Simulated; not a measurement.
# InSe: Tl on an In site

Theory: DFT PBE+D3(BJ), scalar-relativistic, plane waves, PAW. Run with 420 eV cutoff, 2×2×2 k-mesh, shifted by half a step, Gaussian smearing of 0.02 eV, collinear spin in charge +1, -1 alone.

Host crystal, relaxed:

```cif
data_structure
_symmetry_space_group_name_H-M 'P 1'
_symmetry_Int_Tables_number 1
_cell_length_a 8.6242
_cell_length_b 8.6242
_cell_length_c 8.6242
_cell_angle_alpha 27.067
_cell_angle_beta 27.067
_cell_angle_gamma 27.067
_cell_volume 117.16
loop_
_atom_site_label
_atom_site_type_symbol
_atom_site_fract_x
_atom_site_fract_y
_atom_site_fract_z
_atom_site_occupancy
In1 In 0.00005 0.00005 0.00005 1
In2 In 0.11218 0.11218 0.11218 1
Se1 Se 0.61514 0.61514 0.61514 1
Se2 Se 0.83034 0.83034 0.83034 1
```

Supercell of 28 atoms, rows in host cell vectors: -1 2 0; 0 -1 2; 2 0 -1. Atoms relax at the host's cell from a start displaced at random by 0.05 Å near the defect, so other minima may exist. The cell is small, so energies carry finite-size errors of tenths of an eV. The host's Kohn–Sham gap is 0.30 eV. Atoms are taken from and returned to the elements' standard states. Charged cells are corrected for image charges with the computed static dielectric tensor (mean 11.8) and aligned with the host's potential at far atoms (alignment terms reach 0.10 eV; the program doubts the alignment in some charges, where it is up to 0.10 eV). No band-filling term is added, and the Fermi level counts from the host's valence band top.

Spin-orbit coupling is left out, which matters for the bands and energies of heavy elements.

Defect: Tl on an In site set at (0.000, 0.000, 0.000) of the host cell. Before relaxation its nearest neighbours are 3 Se at 2.66 Å, 1 In at 2.79 Å.

```tsv
charge	E_f at the valence band top (eV)	over the neutral state (eV)	moment (μB)	largest move (Å)	atoms near the site
+1	1.03	0.42	0.49	0.28	3 Se at 2.77 Å, 1 In at 2.84 Å
0	0.62	0.00	0.00	0.26	3 Se at 2.77 Å, 1 In at 2.83 Å
-1	1.83	1.21	1.00	0.25	3 Se at 2.87 Å, 1 In at 2.96 Å
```

Among the charges computed the stable one is 0 at the valence band top and stays so across the gap. In charge +1, -1 the extra carrier would gain by moving to a band edge of the host, so it isn't bound in the gap. In charge +1 the cell has partly filled bands: a level of the defect may be part filled, the carrier may sit in the host's bands, or levels may cross between the k points, so transitions that involve it are doubtful. Other sites of the defect weren't tried. Fractional moments come from partly filled bands of the small cell.

Wall-clock times with 28 atoms in the input, where recorded: PBE+D3(BJ) single point, 4.8 s; PBE+D3(BJ) relaxation (3 runs), 56 s to 3.1 min each. They ran on 4 threads of AMD EPYC 9R45 (Zen 5). Launch command: `dft run input.yaml --threads 4 --pin off --max-ram 10240MiB --backend cpu --events-out ev --progress --plain --runs-dir out`. Each time covers all that its run computed. The machines were shared with other jobs. The program was a development build.
